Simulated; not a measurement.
# AlN: LAPW beside PAW

The same cell of AlN is computed with all-electron LAPW, frozen-core PAW and all-electron PAW on datasets made for the crystal, to set the results side by side.

Computed with an electronic-structure code (DFT PBE, scalar-relativistic, unless a step's input says otherwise).

**Experimental background.**

From “Structural and optical properties of self-assembled AlN nanowires grown on SiO2/Si substrates by molecular beam epitaxy”, 2024, arxiv:2402.00216, for a bulk crystal of AlN at 0 K: band gap 6.0343 eV (an exciton energy, a little under the gap).

The results are compared with them further down.

### 1 The structure to begin with

The structure is hexagonal, space group P6_3mc (No. 186). Conventional cell: a = 3.111 Å, b = 3.111 Å, c = 4.978 Å, α = 90.00°, β = 90.00°, γ = 120.00°. Al (site symmetry 3m) is surrounded by 4 N at 1.89 to 1.92 Å. N (site symmetry 3m) is surrounded by 4 Al at 1.89 to 1.92 Å.

Coordinates:

```xyz
4
Lattice="3.1110 0.0000 0.0000 -1.5555 2.6942 0.0000 0.0000 0.0000 4.9780" Properties=species:S:1:pos:R:3 pbc="T T T"
Al    0.0000    1.7961    0.0000
Al    1.5555    0.8981    2.4890
N     0.0000    1.7961    1.9165
N     1.5555    0.8981    4.4055
```

Structure: COD 9008860, as refined from experiment and not relaxed.

Atoms are numbered in the order of the input: Al1, Al2, N3, N4.

### 2 All-electron LAPW

Contents of input.yaml:

```yaml
crystal:
  lattice:
    - [3.1110021516, 0.0, 0.0]
    - [-1.5555010758, 2.6942068945, 0.0]
    - [0.0, 0.0, 4.978]
  atoms:
    - { symbol: Al, position: [0.3333333333, 0.6666666667, 0.0] }
    - { symbol: Al, position: [0.6666666667, 0.3333333333, 0.5] }
    - { symbol: "N", position: [0.3333333333, 0.6666666667, 0.385] }
    - { symbol: "N", position: [0.6666666667, 0.3333333333, 0.885] }
kpoints:
  mp_grid: { grid: [11, 11, 6] }
  band_path:
    path:
      - [0.0, 0.0, 0.0]
      - [0.5, 0.0, 0.0]
      - [0.3333333333, 0.3333333333, 0.0]
      - [0.0, 0.0, 0.0]
      - [0.0, 0.0, 0.5]
      - [0.5, 0.0, 0.5]
      - [0.3333333333, 0.3333333333, 0.5]
      - [0.0, 0.0, 0.5]
      - [0.5, 0.0, 0.5]
    npoints: 14
scf:
  occupations: { method: fermi_dirac, width: 0.02 }
hamiltonian:
  xc: pbe
  pseudopotentials: { kind: all_electron, lapw: { basis_error: 0.001 } }
output:
  forces: true
  stress: true
  eigenvalues: true
  fatbands: true
  populations: true
  dos: { projected: true, de: 0.2, e_range: [-14, 8] }
```

Started as:

```
$ dft run input.yaml --threads 1 --pin off --max-ram 4096MiB --backend cpu --events-out ev --progress --plain --runs-dir out
```

The program printed, shortened:

```text
Al: projections on atomic orbitals take those of the free atom 1s2 2s2 2p6 3s2 3p1, of charge +0.00 (hamiltonian.pseudopotentials.projection_atoms)
N: projections on atomic orbitals take those of the free atom 1s2 2s2 2p3, of charge +0.00 (hamiltonian.pseudopotentials.projection_atoms)
LAPW: plane waves up to 9.994 Å⁻¹, error target 1.0e-3 eV per atom; small_component_spin mean_spin; N in spheres of 0.904 Å, 7 of its electrons in bands, Dirac shells []; Al in spheres of 0.981 Å, 11 of its electrons in bands, Dirac shells []
[...]
Pseudopotentials: kind: all_electron
Pseudopotential: Al, LAPW, valence charge 11, Koelling and Harmon's equation, gaussian nucleus
Pseudopotential: N, LAPW, valence charge 7, Koelling and Harmon's equation, gaussian nucleus
Functional definition: PBE
[...]
Crystal: 4 atoms, lattice volume = 41.724 Å³
Basis set: ecut = 380.5236335081262 eV, 699 PW (Γ), exchange–correlation at level 2
Bands: 22, of which v1, the nominal top of the filled ones, is band 18 counted from 1 (17 counted from 0)
Symmetry: 12 space group operations
Space group: P63mc (ITA 186), of the structure as read, at distance tolerance 3.5e-5 Å
k-points: 64 of 726 (time reversal used)
[...]
SCF iter   1: F=—  HF=-16205.564370 eV  |F-HF|=—  |Δ(HF+E_count)|=         —  Δρ=1.50e-1  dr2=1.12e1  ethr=3.12e-2  ⟨swp⟩=2.0  Hψ=9650  notcnv=0
[...]
the basis was enlarged: its passes take 702.5 KiB over the memory plan, 1 of 1 planned eigensolver slots
[...]
SCF iter   8: F=-16200.804622 eV  HF=-16200.804622 eV  |F-HF|=4.24e-9  |Δ(HF+E_count)|=   2.69e-7  Δρ=7.88e-6  dr2=2.43e-8  ethr=1.31e-9  ⟨swp⟩=3.0  Hψ=4491  notcnv=0
[...]
NSCF: frozen V_eff on 113 k-points
SCF converged after 8 iterations
Free energy (F): -16200.804622 eV
[...]
E sigma→0 (E₀):  -16200.804622 eV
Fermi energy:    10.834451 eV
[...]
--- Forces (eV/Å), atoms counted from 1 ---
  atom   1  Al     0.00000000    -0.00000000     0.18121572
  atom   2  Al    -0.00000000     0.00000000     0.18121572
  atom   3  N     -0.00000000    -0.00000000    -0.18123842
  atom   4  N     -0.00000000     0.00000000    -0.18123842
[...]
--- Stress (GPa, compression-positive) ---
        4.566796       0.000000       0.000000
        0.000000       4.566796       0.000000
        0.000000       0.000000       2.720510
  P = ⅓ Tr σ = 3.9514 GPa (39.514 kbar)
--- Band table (eV; the first three rows and the last of 64) ---
  k-point 0: bands = ["-364.9607", "-364.9607", "-91.8987", "-91.8977", "-53.3797", "-53.3688", "-53.3561", "-53.3561", "-53.3542", "-53.3542", "-6.5015", "-4.3486", "2.7164", "7.8032", "7.8032", "8.4558", "8.4558", "8.7494", "12.9107", "15.3654", "19.3541", "19.8373"]
[...]
--- Löwdin populations: 4 sites ---
  site symbol       q [e]
     0     Al     11.9457
     1     Al     11.9457
     2      N      7.9891
     3      N      7.9891
  spilling = 0.003262 (of n_electrons = 40.000000)
```

It took 78 s on 1 thread of Intel Xeon Platinum 8259CL at 2.50GHz (Skylake/Cascade Lake), shared host; peak memory 0.44 GiB.

This run gives: pressure 3.95 GPa; gap 4.16 eV, direct at Γ; largest force 0.181 eV/Å.

At the corners of the path (eV, zero at the valence-band top):

| point | band 15 | band 16 | band 17 | band 18 | band 19 | band 20 | band 21 |
| --- | --- | --- | --- | --- | --- | --- | --- |
| Γ | -0.95 | -0.29 | -0.29 | 0.00 | 4.16 | 6.62 | 10.60 |
| M | -3.38 | -2.17 | -1.80 | -0.77 | 5.77 | 5.79 | 8.13 |
| K | -3.85 | -2.53 | -2.41 | -2.41 | 5.04 | 8.30 | 9.60 |
| Γ | -0.95 | -0.29 | -0.29 | 0.00 | 4.16 | 6.62 | 10.60 |
| A | -0.63 | -0.63 | -0.63 | -0.63 | 6.44 | 6.44 | 10.28 |
| L | -1.54 | -1.54 | -1.39 | -1.39 | 5.27 | 5.27 | 9.18 |
| H | -3.93 | -3.93 | -0.82 | -0.82 | 7.39 | 7.39 | 7.74 |
| A | -0.63 | -0.63 | -0.63 | -0.63 | 6.44 | 6.44 | 10.28 |
| L | -1.54 | -1.54 | -1.39 | -1.39 | 5.27 | 5.27 | 9.18 |

States per cell, counted by energy window (eV from the valence-band top, on a grid of 0.20 eV):

| from | to | total | N 2p | Al 3p | Al 3s | N 2s |
| --- | --- | --- | --- | --- | --- | --- |
| -7 | -6 | 0.00 | 0.00 | 0.00 | 0.00 | 0.00 |
| -6 | -5 | 1.17 | 0.71 | 0.22 | 0.20 | 0.03 |
| -5 | -4 | 2.07 | 1.32 | 0.32 | 0.32 | 0.10 |
| -4 | -3 | 1.37 | 0.93 | 0.24 | 0.12 | 0.06 |
| -3 | -2 | 2.01 | 1.51 | 0.33 | 0.10 | 0.04 |
| -2 | -1 | 3.25 | 2.71 | 0.41 | 0.07 | 0.03 |
| -1 | 0 | 2.12 | 1.92 | 0.15 | 0.01 | 0.00 |
| 0 | 1 | 0.00 | 0.00 | 0.00 | 0.00 | 0.00 |
| 1 | 2 | 0.00 | 0.00 | 0.00 | 0.00 | 0.00 |
| 2 | 3 | 0.00 | 0.00 | 0.00 | 0.00 | 0.00 |
| 3 | 4 | 0.00 | 0.00 | 0.00 | 0.00 | 0.00 |
| 4 | 5 | 0.03 | 0.00 | 0.00 | 0.01 | 0.01 |
| 5 | 6 | 1.12 | 0.12 | 0.59 | 0.06 | 0.18 |
| 6 | 7 | 1.90 | 0.27 | 0.96 | 0.10 | 0.31 |
| 7 | 8 | 0.93 | 0.16 | 0.42 | 0.09 | 0.12 |

### 3 Frozen-core PAW

input.yaml, as its differences from that of step 2:

```diff
@@ -28,3 +28,3 @@
   xc: pbe
-  pseudopotentials: { kind: all_electron, lapw: { basis_error: 0.001 } }
+  pseudopotentials: { kind: paw }
 output:
@@ -33,4 +33,9 @@
   eigenvalues: true
-  fatbands: true
+  efg: { contact_densities: true }
   populations: true
+  bader: true
   dos: { projected: true, de: 0.2, e_range: [-14, 8] }
+  write_density: true
+  write_potential: true
+  elf: true
+  volumetric_format: npy
```

Started as:

```
$ dft run input.yaml --threads 1 --pin off --max-ram 4096MiB --backend cpu --events-out ev --progress --plain --runs-dir out
```

The program printed:

```text
Engine: dft
Pseudopotentials: kind: paw
Pseudopotential: Al, paw, valence charge 3, recommended cutoff 420 eV (normal)
Pseudopotential: N, paw, valence charge 5, recommended cutoff 420 eV (normal)
Functional definition: PBE
  parameter kappa = 0.804
  parameter beta = 0.06672455060314922
  exchange = pbe_x(kappa = kappa, mu = beta*pi^2/3)
  correlation = pbe_c(beta = beta)
Crystal: 4 atoms, lattice volume = 41.724 Å³
Basis set: ecut = 420 eV, 809 PW (Γ), exchange–correlation on 48×48×72 points (8 copies of the dense FFT grid, shifted against one another)
Bands: 12, of which v1, the nominal top of the filled ones, is band 8 counted from 1 (7 counted from 0)
Symmetry: 12 space group operations
Space group: P63mc (ITA 186), of the structure as read, at distance tolerance 3.5e-5 Å
k-points: 64 of 726 (time reversal used)
Non-local potential: Al, projectors of the file, l = 0: 2, l = 1: 2, l = 2: 1
Non-local potential: N, projectors of the file, l = 0: 2, l = 1: 2, l = 2: 1
PAW form: soft (Blöchl's): semilocal exchange-correlation on the pseudo side does not see the compensation charge
PAW one-centre angular grid: Al, 110 points (default); XC on 64 Gauss nodes
PAW one-centre angular grid: N, 110 points (default); XC on 64 Gauss nodes
Initial density: superposition of atomic densities (neutral atoms: chi_scale 0, normalization atom), corrected by the library's trained network
Initial wavefunctions: pseudopotential atomic-orbital guess
Functional: x = pbe(κ = 0.804, μ = 0.2195149727645171), c = pbe(β = 0.06672455060314922)
SCF iter   1: F=—  HF=-1848.494236 eV  |F-HF|=—  |Δ(HF+E_count)|=         —  Δρ=8.47e-4  dr2=1.49e-4  ethr=1.77e-3  ⟨swp⟩=6.2  Hψ=5217  notcnv=0
preconditioner: auto → none  [insulator: Δε(μ)=4.150 eV  Ē_g=13.145 eV  σ=0.020 eV  W_gap=1.00  n_scr=2 (ndim 8)  ℏωp=23.0 eV  f_vac=0.000  D(μ)=0.00/eV (n_scr^D=0)  ε∞_Penn≈4.1]
SCF iter   2: F=—  HF=-1848.494527 eV  |F-HF|=—  |Δ(HF+E_count)|=   2.90e-4  Δρ=4.05e-4  dr2=2.13e-5  ethr=9.31e-7  ⟨swp⟩=2.3  Hψ=1840  notcnv=0
SCF iter   3: F=—  HF=-1848.494448 eV  |F-HF|=—  |Δ(HF+E_count)|=   7.85e-5  Δρ=7.62e-5  dr2=1.06e-6  ethr=1.33e-7  ⟨swp⟩=2.5  Hψ=1292  notcnv=0
iter 4 did not close the SCF: its close was put off for the readings that it lacked (scf_convergence_deferred on its scf_iter line)
SCF iter   4: F=-1848.494451 eV  HF=-1848.494451 eV  |F-HF|=1.15e-8  |Δ(HF+E_count)|=   2.65e-6  Δρ=9.36e-6  dr2=1.67e-8  ethr=6.61e-9  ⟨swp⟩=2.0  Hψ=1256  notcnv=0
iter 5 did not close the SCF: its close was put off for the readings that it lacked (scf_convergence_deferred on its scf_iter line)
SCF iter   5: F=-1848.494451 eV  HF=-1848.494451 eV  |F-HF|=4.12e-10  |Δ(HF+E_count)|=   1.38e-8  Δρ=1.95e-6  dr2=7.13e-10  ethr=1.04e-10  ⟨swp⟩=2.5  Hψ=1260  notcnv=0
SCF iter   6: F=-1848.494451 eV  HF=-1848.494451 eV  |F-HF|=5.91e-12  |Δ(HF+E_count)|=  1.81e-10  Δρ=2.76e-7  dr2=1.31e-11  ethr=4.46e-12  ⟨swp⟩=4.1  Hψ=3703  notcnv=0
SCF 1 converged in 6 iterations: F = -1848.494451 eV  dr2 = 1.31e-11
NSCF: frozen V_eff on 113 k-points
SCF converged after 6 iterations
Free energy (F): -1848.494451 eV
Harris-Foulkes:  -1848.494451 eV  (|F-HF|=5.91e-12)
Internal energy: -1848.494451 eV  (E = F + TS)
E sigma→0 (E₀):  -1848.494451 eV
Fermi energy:    9.301009 eV
--- Per-component energies (eV) ---
  E_band       = 30.635689
  E_kinetic    = 319.112027
  E_local      = -447.910519  (includes V_loc(G=0)·N_el)
  E_nonlocal   = 110.866977
  E_hartree    = 155.587137
  E_xc         = -203.773384
  E_vxc        = -216.057435  (∫ρ·V_xc dr)
  E_paw        = -1190.342195  (= ΣΔE_a)
  E_vpaw       = -46.549805  (= ΣTr[D̂ρ^β])
  E_aug_tail   = 0.000194  (compensation charges beyond the density's cutoff)
  E_ewald      = -592.034687
  E_smearing   = -0.000000  (= −TS)
  E_closure    = -0.000000  (closes the sum)
  Σ components = -1848.494451   (vs F -1848.494451, Δ=0.00e0)
--- Forces (eV/Å), atoms counted from 1 ---
  atom   1  Al     0.00000000    -0.00000000     0.18015263
  atom   2  Al     0.00000000     0.00000000     0.18015263
  atom   3  N      0.00000000     0.00000000    -0.18017375
  atom   4  N     -0.00000000    -0.00000000    -0.18017375
  max |Σ_I F_I| component: 4.22e-5 eV/Å
--- Stress (GPa, compression-positive) ---
        4.668639      -0.000000       0.000000
       -0.000000       4.668639       0.000000
        0.000000       0.000000       2.804677
  P = ⅓ Tr σ = 4.0473 GPa (40.473 kbar)
--- PAW observables at the nuclei: V_zz in 10²¹ V/m², potentials from the cell's mean, atoms counted from 1 ---
  atom   1  Al V_zz =    +0.836698   η = 0.0000   by run symmetry: allowed
            electrostatic potential = -1231.329440 V   contact ρ = 10081.559246 e/Å³
  atom   2  Al V_zz =    +0.836698   η = 0.0000   by run symmetry: allowed
            electrostatic potential = -1231.329440 V   contact ρ = 10081.559246 e/Å³
  atom   3  N  V_zz =    +0.034086   η = 0.0000   by run symmetry: allowed
            electrostatic potential = -516.705204 V   contact ρ = 1412.638116 e/Å³
  atom   4  N  V_zz =    +0.034086   η = 0.0000   by run symmetry: allowed
            electrostatic potential = -516.705204 V   contact ρ = 1412.638116 e/Å³
--- Band table (eV; the first three rows and the last of 64) ---
  k-point 0: bands = ["-8.0183", "-5.8733", "1.1961", "6.2752", "6.2752", "6.9252", "6.9252", "7.2197", "11.3736", "13.8413", "17.8240", "18.3177"]
  k-point 1: bands = ["-7.9120", "-6.0801", "1.5670", "6.3166", "6.3166", "6.6083", "6.8790", "6.8790", "11.8767", "13.9096", "17.6441", "18.2865"]
  k-point 2: bands = ["-7.6038", "-6.5728", "2.5411", "5.3072", "6.4305", "6.4305", "6.7552", "6.7552", "12.8412", "13.9745", "17.3530", "18.3261"]
  k-point 63: bands = ["-5.4976", "-5.4976", "2.2187", "2.2187", "3.5011", "3.5011", "6.3784", "6.3784", "14.2295", "14.2295", "15.3915", "15.3915"]
--- Löwdin populations: 4 sites ---
  site symbol       q [e]
     0     Al      1.9008
     1     Al      1.9008
     2      N      6.0351
     3      N      6.0351
  spilling = 0.008012 (of n_electrons = 16.000000)
--- Bader charges: 4 sites ---
  site symbol  charge [e]  shift [e]
     0     Al      2.4369     0.0012
     1     Al      2.4369     0.0012
     2      N     -2.4369     0.0012
     3      N     -2.4369     0.0012
  estimated error of the sums over rays = 5.9e-4 e
```

It took 1.8 min on 1 thread of Intel Xeon Platinum 8259CL at 2.50GHz (Skylake/Cascade Lake), shared host; peak memory 0.42 GiB.

Read from it: pressure 4.05 GPa; gap 4.15 eV, direct at Γ; largest force 0.180 eV/Å; Vzz Al1 0.84 (η = 0.00), N3 0.03 (η = 0.00) (10²¹ V/m²).

| atom | Bader charge (e) | basin volume (Å³) |
| --- | --- | --- |
| Al1 | +2.44 | 3.94 |
| N3 | -2.44 | 16.92 |

Density in a lattice plane of the grid's cell (edges 3.11 and 4.98 Å, at 0.333 of the third edge), which holds Al and N.

Ten even steps from ' ' (0.06 e/Å³) to '@' (3.60 e/Å³):
```
          ..::==##%%%%**--..
..        ..::++@@@@@@%%==::
          ..::++%%@@@@##==..
            ..--++####++::..
            ....------::..  
              ..........    
                            
                            
                            
                            
  ........                  
............                
  ........                  
                            
                            
                            
                            
                            
              ............  
            ..::--====--::..
```
Columns run along the first of these edges and rows up along the second, over one cell in 14 and 20 even steps from the bottom left corner. Atoms in the plane (fractional): Al at (0.67, 0.50), N at (0.67, 0.89).

ELF in the same plane.

Values, 12 rows by 8 columns:
```
0.74 0.21 0.37 0.81 0.80 0.24 0.46 0.84
0.63 0.18 0.29 0.73 0.79 0.40 0.56 0.81
0.39 0.09 0.15 0.54 0.80 0.86 0.86 0.74
0.16 0.08 0.10 0.24 0.58 0.76 0.74 0.46
0.26 0.33 0.32 0.22 0.07 0.05 0.05 0.10
0.65 0.67 0.67 0.56 0.06 0.05 0.03 0.17
0.73 0.73 0.74 0.68 0.23 0.02 0.02 0.42
0.63 0.67 0.66 0.57 0.30 0.08 0.10 0.41
0.39 0.53 0.50 0.32 0.15 0.08 0.09 0.19
0.16 0.26 0.24 0.14 0.11 0.13 0.12 0.11
0.25 0.11 0.14 0.33 0.53 0.60 0.59 0.48
0.66 0.15 0.28 0.75 0.83 0.78 0.80 0.82
```
Columns run along the first of these edges and rows up along the second, over one cell in 8 and 12 even steps from the bottom left corner. Atoms in the plane (fractional): Al at (0.67, 0.50), N at (0.67, 0.89).

Both are smooth fields of the valence electrons: close to the nuclei they are not physical.

Maxima of ELF outside the ion cores: 0.89 on the N–Al line, 0.8 Å from N.

### 4 All-electron PAW on datasets made for the crystal

input.yaml, as its differences from that of step 3:

```diff
@@ -23,3 +23,3 @@
       - [0.5, 0.0, 0.5]
-    npoints: 14
+    npoints: 8
 scf:
@@ -28,3 +28,3 @@
   xc: pbe
-  pseudopotentials: { kind: paw }
+  pseudopotentials: { kind: all_electron, datasets: crystal }
 output:
@@ -34,8 +34 @@
   efg: { contact_densities: true }
-  populations: true
-  bader: true
-  dos: { projected: true, de: 0.2, e_range: [-14, 8] }
-  write_density: true
-  write_potential: true
-  elf: true
-  volumetric_format: npy
```

Started as:

```
$ dft run input.yaml --threads 1 --pin off --max-ram 4096MiB --backend cpu --events-out ev --progress --plain --runs-dir out
```

The program printed, shortened:

```text
[...]
Pseudopotentials: kind: all_electron
Pseudopotential: Al, paw, valence charge 11, recommended cutoff 360 eV (normal), Koelling and Harmon's equation, gaussian nucleus
Pseudopotential: N, paw, valence charge 5, recommended cutoff 360 eV (normal), Koelling and Harmon's equation, gaussian nucleus
Functional definition: PBE
[...]
Crystal: 4 atoms, lattice volume = 41.724 Å³
Basis set: ecut = 360 eV, 639 PW (Γ), exchange–correlation on 48×48×72 points (8 copies of the dense FFT grid, shifted against one another)
Bands: 12, of which v1, the nominal top of the filled ones, is band 8 counted from 1 (7 counted from 0)
Symmetry: 12 space group operations
Space group: P63mc (ITA 186), of the structure as read, at distance tolerance 3.5e-5 Å
k-points: 64 of 726 (time reversal used)
[...]
        0.000000       0.000000       2.717568
  P = ⅓ Tr σ = 3.9483 GPa (39.483 kbar)
  It holds what live shells' own plane waves past their cutoff add
--- PAW observables at the nuclei: V_zz in 10²¹ V/m², potentials from the cell's mean, atoms counted from 1 ---
  atom   1  Al V_zz =    +0.844275   η = 0.0000   by run symmetry: allowed
            electrostatic potential = -1231.086749 V   contact ρ = 10087.640481 e/Å³
  atom   2  Al V_zz =    +0.844275   η = 0.0000   by run symmetry: allowed
            electrostatic potential = -1231.086749 V   contact ρ = 10087.640481 e/Å³
  atom   3  N  V_zz =    +0.041066   η = 0.0000   by run symmetry: allowed
            electrostatic potential = -516.740072 V   contact ρ = 1412.886240 e/Å³
  atom   4  N  V_zz =    +0.041066   η = 0.0000   by run symmetry: allowed
            electrostatic potential = -516.740072 V   contact ρ = 1412.886240 e/Å³
--- Band table (eV; the first three rows and the last of 64) ---
  k-point 0: bands = ["-6.5015", "-4.3487", "2.7163", "7.8031", "7.8031", "8.4557", "8.4557", "8.7494", "12.9107", "15.3653"]
[...]
```

Wall time 52 s (1 thread of Intel Xeon Platinum 8259CL at 2.50GHz (Skylake/Cascade Lake), shared host); peak memory 0.62 GiB.

Read from it: pressure 3.95 GPa; gap 4.16 eV, direct at Γ; largest force 0.181 eV/Å; Vzz Al1 0.84 (η = 0.00), N3 0.04 (η = 0.00) (10²¹ V/m²).

| atom | contact density (e/Å³) |
| --- | --- |
| Al1 | 10087.64 |
| N3 | 1412.886 |

### 5 Comparison

Highest filled and lowest empty level at the labelled points (eV from each run's valence-band top):

| point | LAPW top | LAPW bottom | PAW top | PAW bottom | crystal datasets top | crystal datasets bottom |
| --- | --- | --- | --- | --- | --- | --- |
| Γ | 0.00 | 4.16 | 0.00 | 4.15 | 0.00 | 4.16 |
| M | -0.77 | 5.77 | -0.77 | 5.78 | -0.77 | 5.77 |
| K | -2.41 | 5.04 | -2.41 | 5.05 | -2.41 | 5.04 |
| Γ | 0.00 | 4.16 | 0.00 | 4.15 | 0.00 | 4.16 |
| A | -0.63 | 6.44 | -0.63 | 6.44 | -0.63 | 6.44 |
| L | -1.39 | 5.27 | -1.39 | 5.28 | -1.39 | 5.27 |
| H | -0.82 | 7.39 | -0.82 | 7.39 | -0.82 | 7.39 |
| A | -0.63 | 6.44 | -0.63 | 6.44 | -0.63 | 6.44 |
| L | -1.39 | 5.27 | -1.39 | 5.28 | -1.39 | 5.27 |

| method | pressure (GPa) | gap (eV) | largest force (eV/Å) | Vzz Al1 (10²¹ V/m²) | Vzz N3 (10²¹ V/m²) | SCF cycles, all passes |
| --- | --- | --- | --- | --- | --- | --- |
| LAPW | 3.95 | 4.16 | 0.181 | – | – | 8 |
| PAW | 4.05 | 4.15 | 0.180 | 0.84 | 0.03 | 6 |
| crystal datasets | 3.95 | 4.16 | 0.181 | 0.84 | 0.04 | 8 |

### 6 What came out

```
           quantity                                               value
           pressure      LAPW 3.95, PAW 4.05, crystal datasets 3.95 GPa
         gap (LAPW)                                4.16 eV, direct at Γ
      largest force  LAPW 0.181, PAW 0.180, crystal datasets 0.181 eV/Å
Bader charges (PAW)                               Al1 +2.44, N3 -2.44 e
  highest ELF (PAW)                                 0.89, 0.79 Å from N
```

**Reading.** At this geometry the cell is under compression of 4.0 GPa, so it would expand if let go. The gap is 4.16 eV, direct at Γ. It is the Kohn-Sham gap of a semilocal functional, which mostly lies below the gap found in experiment. A measured gap of AlN is 6.0343 eV (an exciton energy, a little under the gap; 0 K; quoted in “Structural and optical properties of self-assembled AlN nanowires grown on SiO2/Si substrates by molecular beam epitaxy”, 2024, arxiv:2402.00216); the calculated 4.16 eV misses it by -31.0 %. 2 values of this kind are on record (6.034 to 6.0343 eV); this one was drawn at random. Semilocal functionals fall short of gaps. The calculation has no temperature and no excitons. N 2p states make 92 % of the projected weight in the top eV of the valence band. The projection holds only the free atom's occupied shells (Al 3s, Al 3p, N 2s, N 2p in this range). The field gradient at Al1, the largest by crystal datasets, is 0.84 by PAW and 0.84 by crystal datasets (10²¹ V/m²), within 5 %. In pressure, PAW differs from LAPW by +0.10 GPa and less than 0.01 eV in the gap. The forces differ by at most 1 meV/Å in a component, on a largest force of 0.181 eV/Å.
